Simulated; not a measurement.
## ScAg2: strain energy, fitted

ScAg2, I4/mmm, a = 3.568 Å, c = 8.966 Å. The structure is a Materials Project entry; whether it is the stable form wasn't checked. The program: PBE, PAW, 420 eV, Γ-centred 10×10×4 mesh on 6 atoms, Gaussian smearing 0.10 eV; no spin polarisation. Series: biaxial strain in the a-b plane, c and atoms relaxed; x is the strain in per cent. y is the free energy over the unstrained cell, V0 = 19.027 Å³/atom.

| x (%) | y (meV/atom) |
| --- | --- |
| -3.0 | ? |
| -2.0 | 6.25 |
| -1.0 | 1.37 |
| 0.0 | 0.00 |
| 1.0 | 2.01 |
| 2.0 | 7.24 |
| 3.0 | 15.48 |

Q: Fit y = c2 x² + c3 x³ to the other rows, turn c2 into a modulus, and predict the missing energy.

A: Least squares on the rows shown. y = 1.6430 x² + 0.031745 x³. In eV per unit strain² c2 is 16.43; M is the biaxial modulus (E = M V0 ε²): 16.43 × 160.2 / (19.027) = 138 GPa. With a term in x⁴ added, the coefficient of x² becomes 1.797, 9 % more, which shows how far this figure hangs on the form. At x = -3.0 the fit asked for gives 13.93 meV/atom. The run gave 14.69 meV/atom, so the fit is 0.76 meV/atom too low, 4.9 % of the span of the series, against an rms of 0.27 meV/atom on the fitted rows. The row lies outside the fitted range. With a term in x⁴ added, a fit to the same known rows predicts 12.05 meV/atom, further off still.

Wall time of the runs with 6 atoms in the input, where recorded: PBE single point, 12 s; PBE cell relaxation (6 runs), 79 to 93 s each. They ran on one thread (processor not recorded). Each time covers all that its run computed. The program was a development build.
